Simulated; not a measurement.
## ZrAu$_{2}$: what symmetry allows forces and stress to be

```
CELL_PARAMETERS angstrom
-1.64923 1.64923 4.41523
2.00247 -2.00247 4.70086
1.59928 1.95252 -4.55805
ATOMIC_POSITIONS crystal
Zr 0.02089 0.94082 0.00000
Au 0.61244 0.71215 0.00000
Au 0.36667 0.34702 0.00000
```

These are results of an electronic-structure code, DFT PBE, scalar-relativistic, plane waves, PAW, not measurements.

Cutoff 420 eV; k points 14×14×14 on the computed 3-atom cell (Γ-centred); Gaussian smearing, width 0.10 eV; no spin polarisation.

This distorted cell has space group Cm, with 2 operations.

Without a calculation: in which directions can each atom feel a force?

A force must be left unchanged by every operation that keeps its atom in place, so it lies in the space that those operations leave fixed. Atoms that the group maps onto each other feel forces of one size.
| atom | site symmetry | operations at the site | equivalent to atom | allowed force (Cartesian) |
| --- | --- | --- | --- | --- |
| Zr1 | m | 2 | 1 | in the plane normal to (0.71, 0.71, 0.00) |
| Au2 | m | 2 | 2 | in the plane normal to (0.71, 0.71, 0.00) |
| Au3 | m | 2 | 3 | in the plane normal to (0.71, 0.71, 0.00) |

That leaves 6 independent force components of 9, tied by 2 conditions that the forces sum to zero, so 4 remain. A relaxation in this cell that keeps the symmetry moves the atoms in these directions alone.

And the stress tensor?

It must be invariant under the point group, which leaves 4 independent components: xx = yy. Further linear relations between components hold in this frame.

Do the computed values obey this?

Yes. Forces (eV/Å):
```
Zr1  1.256 -1.256  0.950
Au2 -1.265  1.265  1.215
Au3  0.009 -0.009 -2.165
```

Stress (GPa, compression positive, xx yy zz yz xz xy): 7.36 7.36 3.81 4.42 -4.42 -3.20. The program imposes the same operations on density, forces and stress, so this confirms the analysis and is no independent test of the calculation.

Spin–orbit coupling is left out, which can shift energies with elements as heavy as these.

Run time: the PBE single point behind this (3 atoms in its input) took 46 s on one thread (processor not recorded). The program was a development build.
